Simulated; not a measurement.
# HfS2 (P-3m1): relaxation of cell and atoms with PBE0

Aim: the relaxation of cell and atoms of HfS2 with PBE0.

Program: an electronic-structure code. These are calculated values, not measurements. Logs are shortened: lines on timing, memory, paths and dates and some standing lists are left out, and cuts for length are marked.

## 1. The structure

It takes space group P-3m1 (No. 164, trigonal). The conventional cell has a = 3.640 Å, b = 3.640 Å, c = 6.056 Å, α = 90.00°, β = 90.00°, γ = 120.00°. Around Hf (site symmetry -3m) lie 6 S at 2.54 Å. Around S (site symmetry 3m) lie 3 Hf at 2.54 Å.

The cell is a database's computed one.

## 2. Relaxation of cell and atoms, PBE0

File input.yaml:

```yaml
crystal:
  lattice:
    - [3.63966418, 0.0, 0.0]
    - [-1.81983209, 3.1520416411, 0.0]
    - [0.0, 0.0, 6.05556247]
  atoms:
    - { symbol: Hf, position: [0.0, 0.0, 0.0] }
    - { symbol: S, position: [0.3333333333, 0.6666666667, 0.23604795] }
    - { symbol: S, position: [0.6666666667, 0.3333333333, 0.76395205] }
hamiltonian:
  xc: pbe0
  pseudopotentials: { kind: paw }
kpoints:
  mp_grid: { grid: [4, 4, 2] }
scf:
  occupations: { method: fermi_dirac, width: 0.05 }
output:
  forces: true
  stress: true
  eigenvalues: true
relax:
  f_tol: 0.01
  max_steps: 40
  cell: { stress_tol: 0.05 }
```

Potentials or basis: built-in PAW.

Run with:

```
$ dft run input.yaml --threads 2 --pin off --max-ram 5632MiB --backend cpu --events-out ev --progress --plain --runs-dir out
```

The log of the run:

```text
Warning: RAYON_NUM_THREADS=2 ignored (pool sized by the plan → 2); use --threads N
Engine: dft, x86_64-unknown-linux-gnu
Pseudopotentials: kind: paw
Pseudopotential: Hf, paw, valence charge 26, recommended cutoff 420 eV (normal), Hf.paw
Pseudopotential: S, paw, valence charge 6, recommended cutoff 420 eV (normal), S.paw
Functional definition: PBE0
  parameter a = 0.25
  parameter kappa = 0.804
  parameter beta = 0.06672455060314922
  exchange = (1 - a)*pbe_x(kappa = kappa, mu = beta*pi^2/3) + a*exact_x
  correlation = pbe_c(beta = beta)
Crystal: 3 atoms, lattice volume = 69.472 Å³
Basis set: ecut = 420 eV, 1317 PW (Γ), exchange–correlation on 50×50×90 points (8 copies of the dense FFT grid, shifted against one another)
Bands: 23, of which v1, the nominal top of the filled ones, is band 19 counted from 1 (18 counted from 0)
Symmetry: 12 space group operations
Space group: P-3m1 (ITA 164), of the structure as read, at distance tolerance 4.1e-5 Å
k-points: 8 of 32
Non-local potential: Hf, projectors of the file, l = 0: 3, l = 1: 2, l = 2: 2, l = 3: 3
Non-local potential: S, projectors of the file, l = 0: 2, l = 1: 2, l = 2: 2
PAW form: soft (Blöchl's): semilocal exchange-correlation on the pseudo side does not see the compensation charge
PAW frozen core: Hf, regenerated for the run's functional, and the local potential with it (the file was generated under x = pbe(κ = 0.804, μ = 0.2195149727645171), c = pbe(β = 0.06672455060314922))
PAW frozen core: S, regenerated for the run's functional, and the local potential with it (the file was generated under x = pbe(κ = 0.804, μ = 0.2195149727645171), c = pbe(β = 0.06672455060314922))
PAW one-centre angular grid: Hf, 590 points (default); XC on 64 Gauss nodes
PAW one-centre angular grid: S, 110 points (default); XC on 64 Gauss nodes
Initial density: superposition of atomic densities (neutral atoms: chi_scale 0, normalization atom), corrected by the library's trained network
Initial wavefunctions: pseudopotential atomic-orbital guess
Functional: x = pbe(κ = 0.804, μ = 0.2195149727645171), c = pbe(β = 0.06672455060314922), warm-up for x = 0.75 pbe(κ = 0.804, μ = 0.2195149727645171) + 0.25 exact, c = pbe(β = 0.06672455060314922)
SCF iter   1: F=—  HF=-17530.105711 eV  |F-HF|=—  |Δ(HF+E_count)|=         —  Δρ=1.70e-3  dr2=1.40e-3  ethr=1.77e-3  ⟨swp⟩=7.2  Hψ=750  notcnv=0
preconditioner: auto → none  [insulator: Δε(μ)=1.196 eV  Ē_g=11.753 eV  σ=0.050 eV  W_gap=1.00  n_scr=22 (ndim 8)  ℏωp=24.4 eV  f_vac=0.109  D(μ)=0.00/eV (n_scr^D=0)]
SCF iter   2: F=—  HF=-17530.105920 eV  |F-HF|=—  |Δ(HF+E_count)|=   2.09e-4  Δρ=7.61e-4  dr2=2.32e-4  ethr=3.68e-6  ⟨swp⟩=4.0  Hψ=632  notcnv=0
SCF iter   3: F=—  HF=-17530.106105 eV  |F-HF|=—  |Δ(HF+E_count)|=   1.85e-4  Δρ=3.75e-4  dr2=6.29e-5  ethr=6.10e-7  ⟨swp⟩=3.2  Hψ=443  notcnv=0
SCF iter   4: F=—  HF=-17530.106201 eV  |F-HF|=—  |Δ(HF+E_count)|=   9.60e-5  Δρ=1.31e-4  dr2=3.28e-5  ethr=1.66e-7  ⟨swp⟩=4.0  Hψ=397  notcnv=0
SCF iter   5: F=—  HF=-17530.106201 eV  |F-HF|=—  |Δ(HF+E_count)|=   5.59e-7  Δρ=5.23e-5  dr2=4.13e-6  ethr=8.64e-8  ⟨swp⟩=3.9  Hψ=391  notcnv=0
iter 6 solved again at ethr=5.59e-10 eV; its pass at ethr=1.09e-8 eV (dr2=2.12e-7 eV) is discarded
SCF iter   6: F=—  HF=-17530.106201 eV  |F-HF|=—  |Δ(HF+E_count)|=   1.21e-7  Δρ=1.86e-5  dr2=2.05e-7  ethr=5.59e-10  ⟨swp⟩=2.9  Hψ=782  notcnv=0
SCF iter   7: F=—  HF=-17530.106201 eV  |F-HF|=—  |Δ(HF+E_count)|=   2.05e-7  Δρ=3.56e-6  dr2=9.99e-9  ethr=5.39e-10  ⟨swp⟩=3.9  Hψ=398  notcnv=0
SCF iter   8: F=—  HF=-17530.106202 eV  |F-HF|=—  |Δ(HF+E_count)|=   2.22e-8  Δρ=8.74e-7  dr2=4.96e-10  ethr=2.63e-11  ⟨swp⟩=3.8  Hψ=428  notcnv=0
SCF iter   9: F=-17530.106202 eV  HF=-17530.106202 eV  |F-HF|=1.46e-11  |Δ(HF+E_count)|=   2.10e-9  Δρ=1.59e-7  dr2=1.33e-11  ethr=1.31e-12  ⟨swp⟩=4.1  Hψ=542  notcnv=0
SCF 1 converged in 9 iterations: F = -17530.106202 eV  dr2 = 1.33e-11
Initial density: handed on by an earlier stage of this run
Initial wavefunctions: those handed on with the density
[... 448 lines left out ...]
Frozen-core exchange: fock
iter 1 solved again at ethr=5.61e-10 eV; its pass at ethr=1.00e-1 eV (dr2=2.13e-7 eV) is discarded
SCF iter   1: F=—  HF=-17529.914896 eV  |F-HF|=—  |Δ(HF+E_count)|=         —  Δρ=5.90e-5  dr2=4.15e-7  ethr=5.61e-10  ⟨swp⟩=19.9  Hψ=1495  notcnv=7
preconditioner: auto → none  [insulator: Δε(μ)=3.318 eV  Ē_g=16.298 eV  σ=0.050 eV  W_gap=1.00  n_scr=22 (ndim 8)  ℏωp=23.0 eV  f_vac=0.210  D(μ)=0.00/eV (n_scr^D=0)]
SCF iter   2: F=—  HF=-17529.914896 eV  |F-HF|=—  |Δ(HF+E_count)|=   3.90e-7  Δρ=2.85e-5  dr2=1.21e-7  ethr=5.61e-10  ⟨swp⟩=3.0  Hψ=399  notcnv=0
SCF iter   3: F=—  HF=-17529.914896 eV  |F-HF|=—  |Δ(HF+E_count)|=   1.57e-7  Δρ=3.33e-6  dr2=1.27e-8  ethr=2.18e-10  ⟨swp⟩=3.0  Hψ=437  notcnv=0
SCF iter   4: F=—  HF=-17529.914896 eV  |F-HF|=—  |Δ(HF+E_count)|=   1.55e-7  Δρ=1.45e-6  dr2=1.04e-9  ethr=2.28e-11  ⟨swp⟩=5.0  Hψ=618  notcnv=0  defer=24
SCF iter   5: F=—  HF=-17529.914896 eV  |F-HF|=—  |Δ(HF+E_count)|=  1.89e-10  Δρ=5.90e-7  dr2=2.79e-10  ethr=2.70e-12  ⟨swp⟩=5.8  Hψ=530  notcnv=0  defer=10
SCF iter   6: F=—  HF=-17529.914896 eV  |F-HF|=—  |Δ(HF+E_count)|=  5.46e-11  Δρ=2.68e-7  dr2=1.09e-10  ethr=1.00e-12  ⟨swp⟩=3.9  Hψ=449  notcnv=0
SCF iter   7: F=-17529.914896 eV  HF=-17529.914896 eV  |F-HF|=2.31e-8  |Δ(HF+E_count)|=  2.18e-11  Δρ=1.14e-7  dr2=2.79e-11  ethr=1.00e-12  ⟨swp⟩=2.0  Hψ=336  notcnv=0
SCF 43 converged in 7 iterations: F = -17529.914896 eV  dr2 = 2.79e-11
  Residual-converged pass: ⟨swp⟩=4.9  Hψ=634  notcnv=0  max |occ|·‖R‖ = 9.8e-9 eV (tolerance 1.0e-8 eV)  dr2=2.57e-11  dr2_onsite=1.44e-12  max |Δocc| = 2.3e-21
hybrid outer 1: dexx = +1.610e-6 eV, tail = 1.46e-7 eV
Frozen-core exchange: fock
SCF iter   1: F=—  HF=-17529.914898 eV  |F-HF|=—  |Δ(HF+E_count)|=         —  Δρ=1.51e-6  dr2=5.59e-10  ethr=1.92e-9  ⟨swp⟩=12.4  Hψ=584  notcnv=0
preconditioner: auto → none  [insulator: Δε(μ)=2.876 eV  Ē_g=15.275 eV  σ=0.050 eV  W_gap=1.00  n_scr=22 (ndim 8)  ℏωp=23.0 eV  f_vac=0.210  D(μ)=0.00/eV (n_scr^D=0)]
SCF iter   2: F=—  HF=-17529.914898 eV  |F-HF|=—  |Δ(HF+E_count)|=  1.82e-11  Δρ=3.37e-7  dr2=9.95e-11  ethr=1.42e-12  ⟨swp⟩=4.0  Hψ=508  notcnv=0
SCF iter   3: F=-17529.914898 eV  HF=-17529.914898 eV  |F-HF|=2.18e-11  |Δ(HF+E_count)|=  3.64e-12  Δρ=1.78e-7  dr2=1.63e-11  ethr=1.00e-12  ⟨swp⟩=2.0  Hψ=336  notcnv=0
SCF 44 converged in 3 iterations: F = -17529.914898 eV  dr2 = 1.63e-11
  Residual-converged pass: ⟨swp⟩=5.0  Hψ=666  notcnv=0  max |occ|·‖R‖ = 9.7e-9 eV (tolerance 1.0e-8 eV)  dr2=1.60e-11  dr2_onsite=3.61e-12  max |Δocc| = 2.2e-23
hybrid outer 2: dexx = +1.975e-10 eV, tail = 1.22e-10 eV, Δε = 7.07e-5 eV (about 5.86e-6 eV left of the loop's levels), ΔF = 1.15e-4 eV/Å (tail 4.58e-4)
relax step  12: F+E_penalty+E_count = -17529.91489793 eV  Δ(F+E_penalty+E_count) = -5.540e-4 eV  max|allowed force component| = 2.613e-3 eV/Å  Δτ_max = 0.0000 Å  P = +0.005 GPa  Ω = 78.065 Å³  stress off target by 2.15e-2 GPa  SCF on the basis re-selected at this cell (its energy is not comparable with the rows above)  (10 SCF iters)
basis re-selected at this cell: Δ(F+E_penalty+E_count) = -5.540e-4 eV, ΔP = +0.000 GPa vs the last step (what re-selecting the basis moved, of the pressure what is left beyond the Pulay correction that the steps carried, after the strain that the cell walked since its last selection, with what the two solves' SCF thresholds leave and, on support functions, any second-order correction that the steps lacked; it is no measure of the basis error at this ecutwfc). This SCF's stress stands 2.15e-2 GPa from its target on what of the cell is left free (relax.cell.stress_tol is 5.00e-2 GPa) and its largest allowed force component is 2.61e-3 eV/Å (relax.f_tol is 1.00e-2 eV/Å): within both
hybrid SCF converged: 2 outer / 10 inner (+0 warm-up), last move |dexx| = 1.97e-10 eV, tail = 1.22e-10 eV
Stability not checked: this state was not tested for a lower state beside it, because the functional holds exact exchange (a hybrid, or Hartree-Fock), whose exchange loop this test does not read (fock_operator; see scf.lower_state_search)
Free energy (F): -17529.914898 eV
Frozen-core exchange: fock
Harris-Foulkes:  -17529.914898 eV  (|F-HF|=2.18e-11)
Internal energy: -17529.914898 eV  (E = F + TS)
E sigma→0 (E₀):  -17529.914898 eV
Fermi energy:    7.242790 eV
--- Per-component energies (eV) ---
  E_band       = -400.190986
  E_kinetic    = 628.773664
  E_local      = -9420.359015  (includes V_loc(G=0)·N_el)
  E_nonlocal   = -1201.730030
  E_hartree    = 4348.885606
  E_xc         = -378.478374
  E_vxc        = -338.571699  (∫ρ·V_xc dr)
  E_exx        = -153.518075  (= α·E_x^exact, valence–valence)
  E_paw        = -8073.942462  (= ΣΔE_a)
  E_vpaw       = 1540.961072  (= ΣTr[D̂ρ^β])
  E_aug_tail   = 0.000002  (compensation charges beyond the density's cutoff)
  E_ewald      = -3280.483410
  E_core_change = 0.937197  (= ΣΔE_core)
  E_smearing   = -0.000000  (= −TS)
  E_closure    = -0.000000  (closes the sum)
  Σ components = -17529.914898   (vs F -17529.914898, Δ=-3.64e-12)
--- Forces (eV/Å), atoms counted from 1 ---
  atom   1  Hf    -0.00000000    -0.00000000     0.00000000
  atom   2  S     -0.00000000     0.00000000     0.00261271
  atom   3  S      0.00000000    -0.00000000    -0.00261271
  max |Σ_I F_I| component: 1.58e-30 eV/Å
--- Stress (GPa, compression-positive) ---
       -0.003431       0.000000       0.000000
        0.000000      -0.003431       0.000000
        0.000000      -0.000000       0.021490
  P = ⅓ Tr σ = 0.0049 GPa (0.049 kbar)
--- Band table (eV; the first three rows and the last of 8) ---
  k-point 0: bands = ["-59.4441", "-26.7348", "-26.5965", "-26.5965", "-9.4400", "-9.4092", "-9.3916", "-9.3916", "-9.3875", "-9.3875", "-9.3695", "-8.4134", "-6.7084", "1.1837", "2.8062", "2.8062", "5.3888", "5.8057", "5.8057", "9.5496", "9.5496", "10.3598", "12.8272"]
  k-point 1: bands = ["-59.4441", "-26.7346", "-26.5965", "-26.5965", "-9.4405", "-9.4092", "-9.3917", "-9.3917", "-9.3875", "-9.3875", "-9.3695", "-8.3681", "-6.7919", "1.6019", "2.8122", "2.8122", "4.5625", "5.7830", "5.7830", "9.5416", "9.5416", "10.5813", "13.4920"]
  k-point 2: bands = ["-59.4405", "-26.7160", "-26.7080", "-26.6227", "-9.4209", "-9.4050", "-9.4019", "-9.3926", "-9.3892", "-9.3861", "-9.3782", "-7.7072", "-6.8017", "1.8037", "2.2316", "3.0965", "3.1670", "4.8227", "5.4295", "9.1976", "10.9253", "11.2452", "12.8848"]
  k-point 7: bands = ["-59.4369", "-26.7777", "-26.6965", "-26.6893", "-9.4092", "-9.4048", "-9.3960", "-9.3946", "-9.3920", "-9.3875", "-9.3781", "-6.8853", "-6.8789", "1.4114", "1.9951", "2.8417", "3.4938", "3.6431", "4.5321", "10.1804", "10.5779", "11.7091", "13.0575"]
--- Relaxed structure (10 steps of the walk, 10 accepted, 2 SCFs on fresh bases) ---
  F+E_penalty+E_count = -17529.91489793 eV   max|allowed force component| = 2.613e-3 eV/Å   (the final SCF, on the basis selected at the relaxed cell)
  cell:  # Å, volume = 78.0651 Å³
    - [3.6613874910521784, -2.0689310269712536e-32, 3.1349033821916334e-17]
    - [-1.8306937455260892, 3.1708545803497556, -1.5674516910958142e-17]
    - [5.2157568197263646e-17, -7.565328491615289e-34, 6.724110300406576]
  atoms:
    - { symbol: Hf, position: [1.3246059527802514e-34, -4.815949328701211e-35, -3.3421239815998045e-19] }
    - { symbol: S, position: [0.33333333333333326, 0.6666666666666665, 0.2121291138544669] }
    - { symbol: S, position: [0.6666666666666665, 0.33333333333333326, 0.7878708861455331] }
```

Run time: 3.3 min. Hardware: 2 threads of Intel Xeon at 2.70GHz, shared host; peak memory 0.82 GiB.

What came out:

* Free energy: -17529.9149 eV
* Relaxed volume: 26.02 Å³/atom
* Relaxed cell: a = 3.661 Å, b = 3.661 Å, c = 6.724 Å, α = 90.00°, β = 90.00°, γ = 120.00°
* Space group after relaxing (to 0.05 Å): P-3m1 (No. 164)
* Energy gained by relaxing: 5.9 meV/atom
* Ionic steps: 12
* Pressure after relaxing: 0.0 GPa
* Band gap on the k mesh: 2.88 eV, indirect (least direct gap 3.74 eV)

Forces on the atoms (eV/Å):
```
Hf   0.000  0.000  0.000
S    0.000  0.000  0.003
S    0.000  0.000 -0.003
```

The path:
| step | energy change (eV) | largest force (eV/Å) | volume (Å³) |
| --- | --- | --- | --- |
| 1 | 0.0000 | 0.0361 | 69.47 |
| 2 | -0.0037 | 0.1027 | 73.18 |
| 3 | -0.0109 | 0.0002 | 72.74 |
| 4 | -0.0132 | 0.0063 | 73.49 |
| 5 | -0.0143 | 0.0022 | 74.82 |
| 6 | -0.0145 | 0.0043 | 75.82 |
| 7 | -0.0145 | 0.0003 | 76.08 |
| 8 | -0.0173 | 0.0008 | 76.08 |
| 9 | -0.0174 | 0.0117 | 77.13 |
| 10 | -0.0173 | 0.0084 | 77.86 |
| 11 | -0.0172 | 0.0028 | 78.07 |
| 12 | -0.0178 | 0.0026 | 78.07 |

Final structure:
```yaml
crystal:
  lattice:
    - [3.66139, 0.00000, 0.00000]
    - [-1.83069, 3.17085, 0.00000]
    - [0.00000, 0.00000, 6.72411]
  atoms:
    - { symbol: Hf, position: [0.00000, 0.00000, 0.00000] }
    - { symbol: S, position: [0.33333, 0.66667, 0.21213] }
    - { symbol: S, position: [0.66667, 0.33333, 0.78787] }
```

Caveat: the k mesh is coarse (spacing up to 0.52 Å⁻¹), so the values aren't converged, least of all with exact exchange; the plane-wave basis is chosen anew once the cell has moved, so the energies of steps on either side of that aren't comparable; spin-orbit coupling is left out, which moves the levels of the heavy elements; this functional lacks dispersion, which binds the layers, so the pressure and a relaxed spacing across them are unreliable; the PAW data sets come from PBE, with cores solved anew for the run's functional, which leaves a small shift of forces and pressure.
